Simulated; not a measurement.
Runs of the program on ZnFe3C. Symmetry: Pm-3m, No. 221, cubic system. Conventional cell: a = 3.773 Å, b = 3.773 Å, c = 3.773 Å, α = 90.00°, β = 90.00°, γ = 90.00°. Zn (site symmetry m-3m) is surrounded by 12 Fe at 2.67 Å. Fe (site symmetry 4/mmm) is surrounded by 2 C at 1.89 Å. C (site symmetry m-3m) is surrounded by 6 Fe at 1.89 Å. The cell comes from a database or a generator and needn't be the stable form of this composition.

```tsv
spin	k mesh	gap on the mesh (eV)	pressure (GPa)	moment (μB)
collinear, random start	7 × 7 × 7	none	-1.0	4.10
collinear, antiferromagnetic start	7 × 7 × 7	none	-1.0	4.10
non-collinear, random start	5 × 5 × 5	none	(a)	4.05
collinear, ferromagnetic start	7 × 7 × 7	none	-1.0	4.10
off	7 × 7 × 7	none	-6.2	-
collinear, ferrimagnetic start	7 × 7 × 7	none	-1.0	4.10
```

Alike in all rows: task single point; level PBE; potentials or basis built-in PAW; cell as given; cutoff (eV) 420; smearing fermi-dirac 0.05 eV.

Estimate the missing entries.

(a) -1.1.

Caveats: the starting moments weren't kept (some runs).

A gap of «none» marks a metal or a gap under the smearing width.

Time and hardware: 6 timed runs behind this (PBE single point; inputs of 5 atoms) took 2 to 64 s of wall time each (median 17 s), on 2 threads of Intel Xeon Platinum 8259CL (Skylake/Cascade Lake). The hosts were shared with other jobs. The program was a development build.
